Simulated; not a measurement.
Se: competing structures

Level of theory: DFT PBE, scalar-relativistic, plane waves, PAW. Settings: cutoff 420 eV, Γ-centred meshes no coarser than 0.19 Å⁻¹ for metals and 0.3 Å⁻¹ for insulators (2π included), Gaussian smearing.

Temperature and zero-point effects are left out. Larger cells and other orderings weren't all tried, so the list isn't exhaustive. For metals, differences of a few meV/atom aren't resolved. No dispersion correction is applied, so the spacing between layers, chains or molecules is poorly fixed, and with it the volume and density (Se P3_121, Se R-3, Se C2/m, Se Cmce, Se P-1). No run is spin-polarised.

| # | started from | space group | atoms | V (Å³/atom) | ΔE (meV/atom) | gap on mesh (eV) |
| --- | --- | --- | --- | --- | --- | --- |
| 1 | database cell | P3_121 (No. 152) | 3 | 29.8 | 0 | 1.04 |
| 2 | database cell | R-3 (No. 148) | 6 | 33.0 | 21 | 1.58 |
| 3 | sites of a reported O cell, changed | C2/m (No. 12) | 8 | 39.5 | 88 | 1.23 |
| 4 | database cell | Pbam (No. 55) | 4 | 26.5 | 120 | 0.00 |
| 5 | alpha-gallium type | Cmce (No. 64) | 4 | 26.2 | 142 | 0.00 |
| 6 | a random cell | P-1 (No. 2) | 2 | 31.5 | 146 | 0.00 |
| 7 | database cell | Cmcm (No. 63) | 2 | 29.2 | 155 | 0.00 |
| 8 | samarium (9R) type, changed | R-3m (No. 166) | 3 | 26.9 | 166 | 0.33 |
| 9 | sites of a reported O cell | P6_3/mmc (No. 194) | 4 | 28.5 | 172 | 0.00 |
| 10 | alpha-mercury type, changed | Pm-3m (No. 221) | 1 | 22.7 | 174 | 0.00 |
| 11 | iodine type, changed | I4/mmm (No. 139) | 2 | 29.6 | 181 | 0.00 |
| 12 | indium (bct) type, changed | I4/mmm (No. 139) | 1 | 31.0 | 220 | 0.00 |
| 13 | alpha-boron type, changed | R-3m (No. 166) | 12 | 27.4 | 243 | 0.00 |
| 14 | beta-tin type, changed | I4_1/amd (No. 141) | 2 | 24.9 | 272 | 0.00 |
| 15 | a random cell | P4_12_12 (No. 92) | 4 | 24.0 | 272 | 0.00 |
| 16 | sites of a reported C cell, changed | P6_3mc (No. 186) | 4 | 35.7 | 286 | 0.00 |
| 17 | sites of a reported C cell, changed | R-3m (No. 166) | 8 | 42.9 | 290 | 0.00 |
| 18 | sites of a reported C cell, changed | R-3m (No. 166) | 4 | 40.5 | 291 | 0.00 |
| 19 | sites of a reported C cell, changed | P6_3/mmc (No. 194) | 8 | 41.4 | 292 | 0.00 |
| 20 | dhcp type, changed | P6_3/mmc (No. 194) | 4 | 22.7 | 298 | 0.00 |
| 21 | hcp type, changed | P6_3/mmc (No. 194) | 2 | 22.4 | 366 | 0.00 |
| 22 | graphite type, changed | P6_3/mmc (No. 194) | 4 | 34.5 | 494 | 0.00 |
| 23 | diamond type | Fd-3m (No. 227) | 2 | 31.8 | 509 | 0.00 |
| 24 | omega type, changed | P6/mmm (No. 191) | 3 | 36.7 | 556 | 0.00 |

3 further structures lie higher and aren't listed.

The lowest structure: Space group P3_121 (No. 152), trigonal, a = 4.524 Å, c = 5.044 Å. Around Se lie 2 Se at 2.40 Å.

```xyz
3
Lattice="4.5243 0.0000 0.0000 -2.2621 3.9182 0.0000 0.0000 0.0000 5.0443" Properties=species:S:1:pos:R:3 pbc="T T T"
Se    0.9896    0.0000    1.6814
Se   -0.4948    0.8570    3.3629
Se    1.7673    3.0611    0.0000
```

The second: Space group R-3 (No. 148), trigonal, a = 11.050 Å, c = 5.615 Å. Se is coordinated by 2 Se at 2.40 Å.

Run times: 34 of the runs behind this (PBE cell relaxation) needed 19 s to 14 min of wall time each (median 65 s), on 1 to 4 threads of Arm Neoverse V1 (where recorded). Launch command of the longest: `dft run input.yaml --threads 2 --pin off --max-ram 5120MiB --backend cpu --events-out ev --progress --plain --runs-dir out`. Some hosts were shared, and the program was a development build.
